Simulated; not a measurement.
## Zone-centre modes in CsTlF$_{3}$

The calculation used DFT PBE, scalar-relativistic, plane waves, PAW. Settings: plane waves to 420 eV, k-mesh 6×6×6 (Γ-centred), Gaussian smearing 0.05 eV. Spin–orbit coupling is left out, which can shift energies with elements as heavy as these. No spin polarisation.

Zero of the scan (relaxed at this level; it needn't be the usual structure):

```
Cs Tl F
1.0
     0.00000    4.87824    4.87824
     4.87824    0.00000    4.87824
     4.87824    4.87824    0.00000
Cs Tl F
2 2 6
Direct
  0.75000 0.75000 0.75000
  0.25000 0.25000 0.25000
  0.50000 0.50000 0.50000
  0.00000 0.00000 0.00000
  0.77350 0.22650 0.22650
  0.22650 0.22650 0.77350
  0.22650 0.77350 0.77350
  0.22650 0.77350 0.22650
  0.77350 0.22650 0.77350
  0.77350 0.77350 0.22650
```

Harmonic modes by finite displacements of 0.02 Å, without the LO–TO term.

(1) At this geometry, is the structure stable against these modes?

(2) List the wavenumbers in cm⁻¹.

## Answers

(1) No: 3 modes are unstable, the strongest at 58i cm⁻¹.

(2) 58i, 58i, 58i, 0, 0, 0, 28, 28, 28, 34, 34, 34, 67, 67, 67, 69, 69, 69, 134, 134, 134, 146, 146, 146, 293, 293, 336, 336, 336, 398.

Cost: 1 run of about 2.9 core-minutes, on Intel Xeon Platinum 8375C (Ice Lake) (shared hosts).